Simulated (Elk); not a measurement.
SnS in Elk: the effect of functional

SnS:

```
CELL_PARAMETERS angstrom
0.00000 3.26514 3.26514
3.26514 0.00000 3.26514
3.26514 3.26514 0.00000
ATOMIC_POSITIONS crystal
Sn 0.00000 0.00000 0.00000
S 0.25000 0.25000 0.25000
```

Measurements of this composition are mostly on another form, of space group No. 62.

Alike in all runs:

| Property | Result |
| --- | --- |
| Program | Elk 11.2.3 (patched build) |
| Task | band structure |
| Potentials or basis | APW+lo |
| rgkmax | 8 |
| k mesh | 7 × 7 × 7 |
| Occupations | fermi-dirac, width 0.05 eV |
| Spin | no spin polarisation |

```tsv
functional	gap on the mesh (eV)
LDA	0.29
PBEsol	0.32
TB-mBJ	?
```

Task: What does the run with functional TB-mBJ give?

Result: gap on the mesh 0.95 eV.

Caveats: spin-orbit coupling is left out, which moves the levels of the heavy elements; the mesh misses the band edges, which the band path finds closer together; this is a model potential without an energy functional, so only levels have meaning (some runs).

Wall-clock times with 2 atoms in the input: LDA band structure, 22 s; PBEsol band structure, 23 s; TB-mBJ band structure, 97 s. They ran on 2 threads of Arm Neoverse V2. Launch command: `OMP_NUM_THREADS=2 elk`. This isn't a like-for-like benchmark. The hosts were shared with other jobs, which can slow a run.
